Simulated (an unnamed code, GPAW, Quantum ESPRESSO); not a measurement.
One calculation of TiAu, 5 ways

```xyz
2
Lattice="3.2540 0.0000 0.0000 0.0000 3.2540 0.0000 0.0000 0.0000 3.2540" Properties=species:S:1:pos:R:3 pbc="T T T"
Au    0.0000    0.0000    0.0000
Ti    1.6270    1.6270    1.6270
```

Measurements of this composition are mostly on another form, of space group No. 51.

Alike in all runs: task band structure; functional PBEsol; k mesh 8 × 8 × 8; occupations fermi-dirac, width 0.05 eV; no spin polarisation; no spin-orbit coupling. Pressure is positive in compression and, in plane waves, holds the error of the finite cutoff, which the unnamed code's Pulay term estimates and takes out.

| program and potentials | plane-wave cutoff (eV) | notes | pressure (GPa) |
| --- | --- | --- | --- |
| Quantum ESPRESSO, GBRV 1.5 PBEsol | 612 | 11.5 valence electrons an atom on average | -5.27 |
| Quantum ESPRESSO, PseudoDojo 0.4.1 SR PBEsol standard | 1143 | 15.5 valence electrons an atom on average | -5.07 |
| unnamed code, all-electron LAPW, scalar-relativistic | - | - | -4.99 |
| unnamed code, PAW datasets made for the crystal | 260 | 15.5 valence electrons an atom on average | -4.99 |
| GPAW, PAW data sets generated for this functional | 600 | 11.5 valence electrons an atom on average; this data set often lies off other programs | -4.48 |

The pressure spans -5.27 (Quantum ESPRESSO, GBRV 1.5 PBEsol) to -4.48 GPa (GPAW, PAW data sets generated for this functional), with all-electron results at -4.99.

The functional is the same throughout but for its coding, so the spread measures potentials, basis and numerics; runs on potential files found faulty are left out.

Wall times with 2 atoms in the input: PBEsol band structure in the unnamed code (2 runs), 10 to 47 s each on one thread. The hosts were shared, and the unnamed code was a development build. Quantum ESPRESSO was version 7.5.
